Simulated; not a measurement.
**Sr2BBrN2: the band gap up the ladder of functionals**

One table from this session's results is given with a row withheld; the runs are named, their logs left out.

The runs shown are made with an electronic-structure code. PAW datasets, plane waves. (Simulation; spin polarisation is off.)

## The cell

The cell was relaxed beforehand with r2SCAN.

It is trigonal, R-3m (No. 166); a = 4.121 Å, c = 26.591 Å in the conventional setting, 21.73 Å³ an atom. Around Sr lie 3 N at 2.52 Å and 3 Br at 3.29 Å; around B lie 2 N at 1.34 Å; around Br lie 6 Sr at 3.29 Å; around N lie 1 B at 1.34 Å.

Coordinates:

```cif
data_structure
_symmetry_space_group_name_H-M 'P 1'
_symmetry_Int_Tables_number 1
_cell_length_a 9.1776
_cell_length_b 9.1776
_cell_length_c 9.1776
_cell_angle_alpha 25.951
_cell_angle_beta 25.951
_cell_angle_gamma 25.951
_cell_volume 130.38
loop_
_atom_site_label
_atom_site_type_symbol
_atom_site_fract_x
_atom_site_fract_y
_atom_site_fract_z
_atom_site_occupancy
Sr1 Sr 0.24797 0.24797 0.24797 1
Sr2 Sr 0.75203 0.75203 0.75203 1
B1 B 0.50000 0.50000 0.50000 1
Br1 Br 0.00000 0.00000 0.00000 1
N1 N 0.44955 0.44955 0.44955 1
N2 N 0.55045 0.55045 0.55045 1
```

The first run:

The input, input.yaml:

```yaml
crystal:
  lattice:
    - [2.0606627131, 1.1897241721, 8.8637721885]
    - [-2.0606627131, 1.1897241721, 8.8637721885]
    - [0.0, -2.3794483442, 8.8637721885]
  atoms:
    - { symbol: Sr, position: [0.2479665112, 0.2479665112, 0.2479665112] }
    - { symbol: Sr, position: [0.7520334888, 0.7520334888, 0.7520334888] }
    - { symbol: B, position: [0.5, 0.5, 0.5] }
    - { symbol: Br, position: [0.0, 0.0, 0.0] }
    - { symbol: "N", position: [0.4495463231, 0.4495463231, 0.4495463231] }
    - { symbol: "N", position: [0.5504536769, 0.5504536769, 0.5504536769] }
kpoints:
  mp_grid: { grid: [8, 8, 8] }
  band_path:
    path:
      - [[0.0, 0.0, 0.0], [0.5, 0.5, 0.5], [0.8213227488987, 0.1786772511013, 0.5]]
      - [[0.5, -0.1786772511013, 0.1786772511013], [0.5, -1.265232200917e-16, -1.984444340359e-16], [0.0, 0.0, 0.0], [0.3393386255506, -0.3393386255506, 1.415701728498e-17]]
      - [[0.6606613744494, -6.177161861179e-18, 0.3393386255506], [0.5, 1.058586662864e-16, 0.5], [0.0, 0.0, 0.0]]
    npoints: 10
hamiltonian:
  xc: pbe
scf:
  occupations: { method: fermi_dirac, width: 0.02 }
  n_extra_bands: 5
output:
  forces: true
  stress: true
  eigenvalues: true
```

Command:

```sh
$ dft run input.yaml --threads 4 --pin off --max-ram 5529MiB --backend cpu --events-out ev --progress --plain --runs-dir out
```

Steps of the session up to this table: Band structure with PBE; r2SCAN at the same geometry; HSE06 at the same geometry; PBE+SOC; PBE0 at the same geometry; LDA at the same geometry; DDH-PBE0; r2SCAN0 at the same geometry.

One table of the session follows, with a row left open; its other results are not shown here.

| level | gap (eV) |
| --- | --- |
| PBE | 2.46 |
| r2SCAN | 2.84 |
| HSE06 | 3.54 |
| PBE+SOC | 2.46 |
| PBE0 | 4.24 |
| LDA | 2.21 |
| DDH-PBE0 | 4.46 |
| r2SCAN0 | ? |

Q: Estimate the row for r2SCAN0 from the others.

The run gave: gap (eV): 4.45. In the column «gap (eV)» it lies between PBE0 (4.24) and DDH-PBE0 (4.46).

Meshes: PBE 8×8×8, r2SCAN 8×8×8, HSE06 4×4×4, PBE+SOC 8×8×8, PBE0 4×4×4, LDA 8×8×8, DDH-PBE0 4×4×4, r2SCAN0 4×4×4

The gap runs from 2.21 eV (LDA) to 4.46 eV (DDH-PBE0). Against HSE06, PBE is short by 1.08 eV, at 69 % of it, and r2SCAN 80 %. PBE0 lies 0.71 eV above HSE06, which differs from it by screening the long-range exchange.

Caveats from the session: Warnings in the runs' records: stress exchange threshold loose, stress scf threshold loose.

Cost: 8 timed runs behind this (inputs of 6 atoms) needed 4.7 s to 2 min of wall time each (median 59 s), on 4 threads of Arm Neoverse V1. For example: LDA single point, 4.7 s; PBE band structure, 5.9 s; r2SCAN single point, 11 s; HSE06 single point, 78 s; PBE0 single point, 83 s; r2SCAN0 single point, 2 min. This isn't a like-for-like benchmark. The hosts were shared with other jobs. The program was a development build.
